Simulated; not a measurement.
# Band structure of TiPd

```
CELL_PARAMETERS angstrom
3.18000 0.00000 0.00000
0.00000 3.18000 0.00000
0.00000 0.00000 3.18000
ATOMIC_POSITIONS crystal
Ti 0.50000 0.50000 0.50000
Pd 0.00000 0.00000 0.00000
```

Atom numbers follow the list: Ti1, Pd2.

The conventional cell has a = 3.180 Å, b = 3.180 Å, c = 3.180 Å, α = 90.00°, β = 90.00°, γ = 90.00°. Around Ti (atom 1) lie 8 Pd at 2.75 Å. Pd (atom 2) is surrounded by 8 Ti at 2.75 Å.

The cell is COD entry 1523469, as deposited and not checked against the literature; nothing was relaxed.

Spin polarisation is left out, and whether a magnetic state lies lower isn't shown here.

These are results of DFT, PBE, all-electron LAPW, scalar-relativistic, not measurements.

Numerical set-up: a Γ-centred 13×13×13 k mesh, Fermi–Dirac smearing of 0.08 eV, basis error target 0.5 meV/atom, no spin polarisation.

Points in fractions of the reciprocal vectors of this cell: Γ (0, 0, 0), X (0, 0.5, 0), M (0.5, 0.5, 0), R (0.5, 0.5, 0.5). The path joins them by straight lines in the order Γ–X–M–Γ–R–X–R–M; legs that retrace an earlier one aren't tabulated. Energies are in eV from the Fermi level.

(1) Is there a gap?

(2) List the levels between -14 and 0 eV at the symmetry points.

## Answers

(1) none: bands cross the Fermi level, a metal.

(2) 
Γ: -7.28, -5.09 (×2), -3.00 (×3)
X: -4.82, -4.21, -3.46, -3.30 (×2), -2.61, -0.84, -0.56
M: -5.27, -4.97, -3.92 (×2), -1.93, -0.72
R: -4.34 (×3), -1.88 (×2), -1.66 (×3)

Timing: the run behind this (2 atoms in its input) took 35 s of wall time on one thread of Arm Neoverse V2, with a peak memory of 0.46 GiB. Command: `dft run input.yaml --threads 1 --pin off --max-ram 2048MiB --backend cpu --events-out ev --progress --plain --runs-dir out`. The host was shared, and the program was a development build.
